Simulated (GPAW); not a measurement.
# Al2O3 and the effect of the volume of the cell

```cif
data_structure
_symmetry_space_group_name_H-M 'P 1'
_symmetry_Int_Tables_number 1
_cell_length_a 6.0215
_cell_length_b 6.0215
_cell_length_c 6.0215
_cell_angle_alpha 28.866
_cell_angle_beta 28.866
_cell_angle_gamma 28.866
_cell_volume 45.00
loop_
_atom_site_label
_atom_site_type_symbol
_atom_site_fract_x
_atom_site_fract_y
_atom_site_fract_z
_atom_site_occupancy
Al1 Al 0.30674 0.30674 0.30674 1
Al2 Al 0.80706 0.80706 0.80706 1
O1 O 0.19349 0.19349 0.19349 1
O2 O 0.41788 0.41788 0.41788 1
O3 O 0.97183 0.97183 0.97183 1
```

Measurements of this composition are mostly on another form, of space group No. 167.

Kept alike: task dielectric tensor; functional LDA; k mesh 8 × 8 × 8; occupations fermi-dirac, width 0.001 eV; no spin polarisation. Program: GPAW, the program's PAW data sets (release 1.2.1) made for this functional, cutoff 600 eV. The mesh is that of the run's cell of 5 atoms. No spin-orbit coupling.

```csv
"volume of cell, f (times the cell shown)",free energy over the lowest row (meV/atom)
0.96,8.67
0.98,1.41
1,0.00
1.02,3.52
```

The cell shown is the unstrained one; x, y and z are its Cartesian axes; atoms keep their fractions.

Q: What does the volume of the cell change here?

A: The free energy is lowest at 1, and 8.67 meV an atom higher at 0.96.

Time and hardware: 4 timed runs behind this (inputs of 5 atoms) took 16 min of wall time each, on one thread of Arm Neoverse V2. The hosts were shared with other jobs.
